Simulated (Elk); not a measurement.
# CdS (Greenockite) (P6_3mc) in Elk: equation of state

How stiff is CdS (Greenockite) in PBEsol, and what volume does it want? The cell is scaled to several volumes.

Program: Elk 11.2.3 (patched build). These are calculated values, not measurements. Logs are shortened: lines on timing, memory, paths and dates and some standing lists are left out, and cuts for length are marked.

## Step 1: Starting point

Symmetry: P6_3mc, No. 186, hexagonal system. The conventional cell has a = 4.150 Å, b = 4.150 Å, c = 6.737 Å, α = 90.00°, β = 90.00°, γ = 120.00°. Cd (site symmetry 3m) has 4 S at 2.53 to 2.54 Å as nearest neighbours. Around S (site symmetry 3m) lie 4 Cd at 2.53 to 2.54 Å.

## Step 2: Equation of state, PBEsol, 23.61 Å³/atom (volume scaled by 0.94)

elk.in reads:

```
tasks
  0

xctype
  22

rgkmax
  10.0

gmaxvr
  20.0

lmaxapw
  10

lmaxo
  10

nrmtscf
  1.5

nxlo
  2

lorbcnd
  .true.

nempty
  8

epspot
  1e-06

epsengy
  1e-05

maxscl
  120

stype
  3

swidth
  0.001837466

tforce
  .true.

sppath
  './'

avec
  7.68227026304 0.00000000000 0.00000000000
  -3.84113513152 6.65304120654 0.00000000000
  0.00000000000 0.00000000000 12.47119391846

atoms
  2
  'Cd.in'
  2
  0.6666666667 0.3333333333 0.5000000000   0.000 0.000 0.000
  0.3333333333 0.6666666667 0.0000000000   0.000 0.000 0.000
  'S.in'
  2
  0.6666666667 0.3333333333 0.8750000000   0.000 0.000 0.000
  0.3333333333 0.6666666667 0.3750000000   0.000 0.000 0.000

ngridk
  7 7 4
```

Cd.in reads:

```
 'Cd'                                       : spsymb
 'cadmium'                                  : spname
  -48.0000                                  : spzn
   204912.7176                              : spmass
  0.288675E-06    2.4200    41.8471    600    : rminsp, rmt, rmaxsp, nrmt
  15                                        : nstsp
   1   0   1   2.00000  T                   : nsp, lsp, ksp, occsp, spcore
   2   0   1   2.00000  T
   2   1   1   2.00000  T
   2   1   2   4.00000  T
   3   0   1   2.00000  T
   3   1   1   2.00000  T
   3   1   2   4.00000  T
   3   2   2   4.00000  T
   3   2   3   6.00000  T
   4   0   1   2.00000  T
   4   1   1   2.00000  F
   4   1   2   4.00000  F
   4   2   2   4.00000  F
   4   2   3   6.00000  F
   5   0   1   2.00000  F
   1                                        : apword
    0.1500   0  F                           : apwe0, apwdm, apwve
   0                                        : nlx
   5                                        : nlorb
   0   2                                    : lorbl, lorbord
    0.1500   0  F                           : lorbe0, lorbdm, lorbve
    0.1500   1  F
   1   2                                    : lorbl, lorbord
    0.1500   0  F                           : lorbe0, lorbdm, lorbve
    0.1500   1  F
   2   2                                    : lorbl, lorbord
    0.1500   0  F                           : lorbe0, lorbdm, lorbve
    0.1500   1  F
   1   2                                    : lorbl, lorbord
    0.1500   0  F                           : lorbe0, lorbdm, lorbve
   -2.3934   0  T
   2   2                                    : lorbl, lorbord
    0.1500   0  F                           : lorbe0, lorbdm, lorbve
   -0.4270   0  T
```

S.in reads:

```
 'S'                                        : spsymb
 'sulphur'                                  : spname
  -16.0000                                  : spzn
   58450.91931                              : spmass
  0.500000E-06    2.0500    35.5775    400    : rminsp, rmt, rmaxsp, nrmt
   7                                        : nstsp
   1   0   1   2.00000  T                   : nsp, lsp, ksp, occsp, spcore
   2   0   1   2.00000  T
   2   1   1   2.00000  T
   2   1   2   4.00000  T
   3   0   1   2.00000  F
   3   1   1   2.00000  F
   3   1   2   2.00000  F
   1                                        : apword
    0.1500   0  F                           : apwe0, apwdm, apwve
   0                                        : nlx
  4    : nlorb
   0   2                                    : lorbl, lorbord
    0.1500   0  F                           : lorbe0, lorbdm, lorbve
    0.1500   1  F
   1   2                                    : lorbl, lorbord
    0.1500   0  F                           : lorbe0, lorbdm, lorbve
    0.1500   1  F
   0   2                                    : lorbl, lorbord
    0.1500   0  F                           : lorbe0, lorbdm, lorbve
   -0.6346   0  T
   2   2
    0.3000   0  F
    0.3000   1  F
```

Potentials or basis: APW+lo converged.

Command:

```
OMP_NUM_THREADS=8 elk
```

INFO.OUT:

```text
┌─────────────────────────┐
│ Elk code version 11.2.3 │
└─────────────────────────┘

All units are atomic (Hartree, Bohr, etc.)

┌─────────────────────────────────────────────────┐
│ Ground-state run starting from atomic densities │
└─────────────────────────────────────────────────┘

Lattice vectors :
   7.682270263       0.000000000       0.000000000
  -3.841135132       6.653041207       0.000000000
   0.000000000       0.000000000       12.47119392

Reciprocal lattice vectors :
  0.8178813153      0.4722039975      -0.000000000
   0.000000000      0.9444079951       0.000000000
   0.000000000      -0.000000000      0.5038158614

Unit cell volume      :    637.4084657
Brillouin zone volume :   0.3891542501

Muffin-tin inner radius fraction :   0.1000000000E-01

Nuclei treated as point charges

Species : 1 (Cd)
 parameters loaded from : Cd.in
 name : cadmium
 nuclear charge    :   -48.00000000
 electronic charge :    48.00000000
 atomic mass :    204912.7176
 muffin-tin radius :    2.420000000
 number of radial points in muffin-tin :    897
 inner part over the whole radius :   0.9893336839E-02
 number on inner part of muffin-tin    :    644
 approximate nuclear radius :   0.8708852602E-04
 number of mesh points to nuclear radius :    336
 atomic positions (lattice), magnetic fields (Cartesian) :
  1 :   0.00000000  0.00000000  0.00000000    0.00000000  0.00000000  0.00000000
  2 :   0.66666667  0.33333333  0.50000000    0.00000000  0.00000000  0.00000000

Species : 2 (S)
 parameters loaded from : S.in
 name : sulphur
 nuclear charge    :   -16.00000000
 electronic charge :    16.00000000
 atomic mass :    58450.91931
 muffin-tin radius :    2.050000000
 number of radial points in muffin-tin :    597
 inner part over the whole radius :   0.9890802033E-02
 number on inner part of muffin-tin    :    421
 approximate nuclear radius :   0.6195814986E-04
 number of mesh points to nuclear radius :    200
 atomic positions (lattice), magnetic fields (Cartesian) :
  1 :   0.00000000  0.00000000  0.37500000    0.00000000  0.00000000  0.00000000
  2 :   0.66666667  0.33333333  0.87500000    0.00000000  0.00000000  0.00000000

Total number of atoms per unit cell :    4
Total muffin-tin volume :    190.9050602
 ratio of muffin-tin to unit cell volume :   0.2995019215

Spin treatment :
 spin-unpolarised

Number of Bravais lattice symmetries :   24
Number of crystal symmetries         :   12
Crystal has no inversion symmetry
Complex Hermitian eigensolver will be used

k-point grid :      7     7     4
k-point offset :    0.000000000       0.000000000       0.000000000
k-point set is reduced with full crystal symmetry group
Total number of k-points :       32

Muffin-tin radius times maximum |G+k| :    10.00000000
 using average radius
Maximum |G+k| for APW functions       :    4.474272931
Maximum (1/2)|G+k|²                   :    10.00955913
Maximum |G| for potential and density :    20.00000000
Constant for pseudocharge density :   12
 order of it for each species :   19  19
 order of it for pair densities of each species (exact exchange by exxq0 0: 23) :   19  16
Radial integration step length :    1

G-vector grid sizes :     49    49    80
Number of G-vectors :    86161

Maximum angular momentum used for
 APW functions            :   10
 outer part of muffin-tin :   10
 inner part of muffin-tin :    2

Total nuclear charge    :   -128.0000000
Total core charge       :    80.00000000
Total valence charge    :    48.00000000
Total excess charge     :    0.000000000
Total electronic charge :    128.0000000

Effective Wigner radius, rₛ :    1.059350679

Number of empty states         :     32
Total number of valence states :     57
Total number of core states    :     80

Conduction state local-orbitals added automatically
Third-order local-orbitals added for an l without core states : F
Total number of local-orbitals :    602

Exchange-correlation functional :     22     0     0
 PBEsol, Phys. Rev. Lett. 100, 136406 (2008)
 gradient requirement :    1
 generalised gradient approximation (GGA)

Smearing type :    3
 Fermi-Dirac
Smearing width :   0.1837466000E-02
Effective electronic temperature (K) :    580.2258717

Mixing type :    3
 Broyden mixing, J. Phys. A: Math. Gen. 17, L317 (1984)

Kohn-Sham potential initialised from atomic data

┌──────────────────────────────┐
│ Self-consistent loop started │
└──────────────────────────────┘

┌─────────────────┐
│ Loop number : 1 │
└─────────────────┘

Energies :
 Fermi                       :     0.38804994524932E-01
 sum of occupied eigenvalues :     -7176.0403037835
 electron kinetic            :      12525.261517172
 core electron kinetic       :      12129.683737538
 Coulomb                     :     -24156.066569945
 Coulomb potential           :     -19232.067891200
 nuclear-nuclear             :     -1194.8781438397
 electron-nuclear            :     -26711.578766451
 Madelung                    :     -14540.032624345
 xc potential                :     -469.23392975567
 exchange                    :     -346.96004315099
 correlation                 :     -7.2776238205980
 electron entropic           :    -0.22372273159244E-10
 total energy                :     -11985.042719745

Density of states at Fermi energy :   0.3410400085E-06
 (states/Hartree/unit cell)
[... 6 lines left out ...]
Charges :
 core                        :    80.00000000
 valence                     :    48.00000000
 interstitial                :    7.028428714
 muffin-tins (core leakage)
  species : 1 (Cd)
   atom 1                    :    46.14342241     (  0.6703638320E-03)
   atom 2                    :    46.14342241     (  0.6703638320E-03)
  species : 2 (S)
   atom 1                    :    14.34236324     (  0.1903943237E-03)
   atom 2                    :    14.34236324     (  0.1903943237E-03)
 total in muffin-tins        :    120.9715713
 total calculated charge     :    127.9982950
 total charge                :    128.0000000
 error                       :   0.1704959799E-02

┌─────────────────┐
│ Loop number : 2 │
└─────────────────┘

Energies :
 Fermi                       :     0.40075885921183E-01
 sum of occupied eigenvalues :     -7175.9960683985
 electron kinetic            :      12524.919368164
 core electron kinetic       :      12129.376633645
 Coulomb                     :     -24156.164329860
 Coulomb potential           :     -19231.950119009
 nuclear-nuclear             :     -1194.8781438397
 electron-nuclear            :     -26711.890291110
 Madelung                    :     -14540.189270356
 xc potential                :     -468.96531755395
 exchange                    :     -346.96417655464
 correlation                 :     -7.2777945945022
 electron entropic           :    -0.24306490303634E-10
 total energy                :     -11985.486932845

Density of states at Fermi energy :   0.3724394696E-06
 (states/Hartree/unit cell)
[... 6 lines left out ...]
Charges :
 core                        :    80.00000000
 valence                     :    48.00000000
 interstitial                :    7.031610775
 muffin-tins (core leakage)
  species : 1 (Cd)
   atom 1                    :    46.14747632     (  0.6696318286E-03)
   atom 2                    :    46.14747632     (  0.6696318286E-03)
  species : 2 (S)
   atom 1                    :    14.33671829     (  0.1905250455E-03)
   atom 2                    :    14.33671829     (  0.1905250455E-03)
 total in muffin-tins        :    120.9683892
 total calculated charge     :    127.9982962
 total charge                :    128.0000000
 error                       :   0.1703762280E-02

RMS change in Kohn-Sham potential (target) :   0.2275389444     (  0.1000000000E-05)
Absolute change in total energy (target)   :   0.4442130998     (  0.1000000000E-04)

[... 14 loops left out; their totals and residuals stand in TOTENERGY.OUT and RMSDVS.OUT ...]

┌──────────────────┐
│ Loop number : 17 │
└──────────────────┘

Energies :
 Fermi                       :     0.16738067864114
 sum of occupied eigenvalues :     -7163.9730646882
 electron kinetic            :      12528.601999960
 core electron kinetic       :      12129.542351551
 Coulomb                     :     -24158.370028516
 Coulomb potential           :     -19227.244994397
 nuclear-nuclear             :     -1194.8781438397
 electron-nuclear            :     -26720.745250693
 Madelung                    :     -14544.747531318
 xc potential                :     -465.33007025099
 exchange                    :     -347.04470263613
 correlation                 :     -7.2844276534200
 electron entropic           :    -0.58893667178099E-08
 total energy                :     -11984.097158852

Density of states at Fermi energy :   0.1311744150E-03
 (states/Hartree/unit cell)
[... 6 lines left out ...]
Charges :
 core                        :    80.00000000
 valence                     :    48.00000000
 interstitial                :    7.197755886
 muffin-tins (core leakage)
  species : 1 (Cd)
   atom 1                    :    46.32045635     (  0.6423959491E-03)
   atom 2                    :    46.32045635     (  0.6423959491E-03)
  species : 2 (S)
   atom 1                    :    14.08066571     (  0.1914442558E-03)
   atom 2                    :    14.08066571     (  0.1914442558E-03)
 total in muffin-tins        :    120.8022441
 total calculated charge     :    127.9983476
 total charge                :    128.0000000
 error                       :   0.1652398362E-02

RMS change in Kohn-Sham potential (target) :   0.5231942473E-08 (  0.1000000000E-05)
Absolute change in total energy (target)   :   0.3630048013E-05 (  0.1000000000E-04)

Convergence targets achieved

┌──────────────────┐
│ Loop number : 18 │
└──────────────────┘

Energies :
 Fermi                       :     0.16738067957084
 sum of occupied eigenvalues :     -7163.9730645525
 electron kinetic            :      12528.602000164
 core electron kinetic       :      12129.542351698
 Coulomb                     :     -24158.370028570
 Coulomb potential           :     -19227.244994464
 nuclear-nuclear             :     -1194.8781438397
 electron-nuclear            :     -26720.745250718
 Madelung                    :     -14544.747531338
 xc potential                :     -465.33007025242
 exchange                    :     -347.04470263621
 correlation                 :     -7.2844276535448
 electron entropic           :    -0.58893691881338E-08
 total energy                :     -11984.097158701

Density of states at Fermi energy :   0.1311744744E-03
 (states/Hartree/unit cell)
[... 6 lines left out ...]
Charges :
 core                        :    80.00000000
 valence                     :    48.00000000
 interstitial                :    7.197755886
 muffin-tins (core leakage)
  species : 1 (Cd)
   atom 1                    :    46.32045635     (  0.6423959472E-03)
   atom 2                    :    46.32045635     (  0.6423959472E-03)
  species : 2 (S)
   atom 1                    :    14.08066571     (  0.1914442582E-03)
   atom 2                    :    14.08066571     (  0.1914442582E-03)
 total in muffin-tins        :    120.8022441
 total calculated charge     :    127.9983476
 total charge                :    128.0000000
 error                       :   0.1652398363E-02

┌──────────────────────────────┐
│ Self-consistent loop stopped │
└──────────────────────────────┘

Warning : core states of species 1 leak from the muffin-tin :   0.6423959472E-03

Warning : core states of species 2 leak from the muffin-tin :   0.1914442582E-03

Wrote STATE.OUT

Warning : forces can be off the total's slope at a low rgkmax or by a GGA

Forces :
 species :    1 (Cd)
  atom :    1
   Hellmann-Feynman          :     0.00000000   -0.00000000    0.06404037
   IBS                       :    -0.00000000    0.00000000   -0.06558709
   total force               :    -0.00000000    0.00000000   -0.00154672
   total magnitude           :     0.00154672
  atom :    2
   Hellmann-Feynman          :     0.00000000    0.00000000    0.06404037
   IBS                       :    -0.00000000   -0.00000000   -0.06558709
   total force               :     0.00000000    0.00000000   -0.00154672
   total magnitude           :     0.00154672
 species :    2 (S)
  atom :    1
   Hellmann-Feynman          :     0.00000000   -0.00000000    0.00280287
   IBS                       :     0.00000000    0.00000000   -0.00125615
   total force               :     0.00000000    0.00000000    0.00154672
   total magnitude           :     0.00154672
  atom :    2
   Hellmann-Feynman          :     0.00000000    0.00000000    0.00280287
   IBS                       :    -0.00000000   -0.00000000   -0.00125615
   total force               :    -0.00000000    0.00000000    0.00154672
   total magnitude           :     0.00154672
```

Run time: 6.3 min. Hardware: 8 threads of Arm Neoverse V1, shared host; peak memory 1.4 GiB.

What came out:

| Item | Value |
| --- | --- |
| Free energy | -326103.8966 eV |
| Largest force | 0.080 eV/Å |
| Band gap on the k mesh | 1.19 eV, direct |

Caveat: forces at this basis size can be off by some per cent; some core charge leaks from the spheres.

## Step 3: Equation of state, PBEsol, 24.12 Å³/atom (volume scaled by 0.96)

elk.in, as its differences from that of step 2:

```diff
@@ -52,5 +52,5 @@
 avec
-  7.68227026304 0.00000000000 0.00000000000
-  -3.84113513152 6.65304120654 0.00000000000
-  0.00000000000 0.00000000000 12.47119391846
+  7.73637254033 0.00000000000 0.00000000000
+  -3.86818627017 6.69989515299 0.00000000000
+  0.00000000000 0.00000000000 12.55902212145
```

Cd.in is that of step 2.

S.in is that of step 2.

Potentials or basis: APW+lo converged.

Command:

```
OMP_NUM_THREADS=8 elk
```

Run time: 6.2 min. Hardware: 8 threads of Arm Neoverse V1, shared host; peak memory 1.4 GiB.

The run converged. Its results:

```yaml
Free_energy: -326103.9261 eV
Largest_force: 0.075 eV/Å
Band_gap_on_the_k_mesh: 1.14 eV, direct
```

Caveat: forces at this basis size can be off by some per cent; some core charge leaks from the spheres.

(Part 1 of 2 ends here.)
